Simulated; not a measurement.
Input and command of a calculation (plane waves; scalar-relativistic PAW potentials unless the input names others):

```yaml
crystal:
  lattice:
    - [-4.04796, 4.04796, 0.0]
    - [-4.04796, 0.0, 4.04796]
    - [0.0, 4.04796, 4.04796]
  atoms:
    - { symbol: Al, position: [-0.0145510318, 0.0, 0.0] }
    - { symbol: Al, position: [0.5, 0.0, 0.0] }
    - { symbol: Al, position: [0.0, 0.5, 0.0] }
    - { symbol: Al, position: [0.0, 0.0, 0.5] }
    - { symbol: Al, position: [0.5, 0.5, 0.0] }
    - { symbol: Al, position: [0.5, 0.0, 0.5] }
    - { symbol: Al, position: [0.0, 0.5, 0.5] }
    - { symbol: Al, position: [0.5, 0.5, 0.5] }
basis:
  ecutwfc: 420
kpoints:
  mp_grid: { grid: [10, 10, 10] }
hamiltonian:
  xc: pbe
  dispersion: d3bj
  hubbard: { sites: [{ species: Al, l: f, u_eff: 4.0 }] }
scf:
  occupations: { method: gaussian, width: 0.15 }
  max_iter: 100
output:
  forces: true
  eigenvalues: true
  stress: true
```

```bash
dft run input.yaml --threads 2 --pin off --max-ram 5120MiB --backend cpu --events-out ev --progress --plain --runs-dir out
```

Problem. Will this input run?

Solution. The program refuses it, because of a U on a shell that isn't there (hamiltonian.hubbard: not typed → {"sites": [{"species": "Al", "l": "f", "u_eff": 4.0}]}). Without that key it is accepted.

Abridged log:
```
Error: inconsistent input (hamiltonian.hubbard.sites[].l, hamiltonian.hubbard.sites[].shell): the file of Al doesn't list 4f, and it can't be added: PBE doesn't bind the shell 4f of the free atom, whose level lies at +1.02 eV. Type an atom or ion with it (hamiltonian.pseudopotentials.projection_atoms), take another file or name another shell
```